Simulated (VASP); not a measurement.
InGaP2 under changes of volume

One of the cells (24.088 Å³/atom); the others are scaled copies at fixed shape and fractional positions:

```
CELL_PARAMETERS angstrom
2.04080 1.17826 6.67828
-2.04080 1.17826 6.67828
0.00000 -2.35651 6.67828
ATOMIC_POSITIONS crystal
In 0.49975 0.49975 0.49975
Ga 0.99978 0.99978 0.99978
P 0.37004 0.37004 0.37004
P 0.88043 0.88043 0.88043
```

The cell comes from a database or a generator and needn't be the stable form of this composition.

| Property | Result |
| --- | --- |
| Program | VASP 6.6.1 |
| Functional | PBE |
| Potentials or basis | VASP PAW PBE potentials, release 64 (In_d, Ga_d, P) |
| Cutoff | 520 eV |
| k mesh | 8 × 8 × 8 |
| Occupations | fermi-dirac, width 0.05 eV |
| Spin | no spin polarisation |

```tsv
volume (Å³/atom)	energy over the lowest point (meV/atom)	pressure (GPa)	gap on the mesh (eV)	largest force (eV/Å)
22.198	18.97	4.8	0.88	0.166
22.671	7.33	3.0	0.77	0.127
23.143	?	?	?	?
24.088	0.00	-1.2	0.44	0.065
24.560	5.18	-2.3	0.33	0.079
25.032	13.49	-3.3	0.23	0.091
```

**Question.** What does the run at 23.143 Å³/atom give?

**Answer.** Energy over the lowest point 0.64 meV/atom; pressure 1.5 GPa; gap on the mesh 0.66 eV; largest force 0.092 eV/Å.

Worked out: A Birch-Murnaghan fit of order 3 (a polynomial in V^(-2/3)) to the other rows has its minimum at 23.64 Å³/atom with B0 = V·E''(V) = 66 GPa and B' = 4.6 at fixed shape and positions, which overstates the stiffness. It gives 0.64 meV/atom at 23.143 Å³/atom, against the run's 0.64, and -dE/dV = 1.5 GPa, against 1.5. A straight line through the other rows of the gap, of slope -5.43 eV per unit of ln V (its deformation potential), gives 0.66 eV, against the run's 0.66.

Energies are extrapolated to zero smearing.

Caveats: spin-orbit coupling is left out, which moves the levels of the heavy elements.

A mesh can miss the band edges.

Cost: 6 timed runs behind this (PBE equation of state; inputs of 4 atoms) needed 4.7 to 4.8 min of wall time each (median 4.7 min), on one MPI rank of AMD EPYC 9R45 (Zen 5). Launch command: `mpirun -np 1 vasp_std > vasp.out`. The hosts were shared with other jobs, which can slow a run.
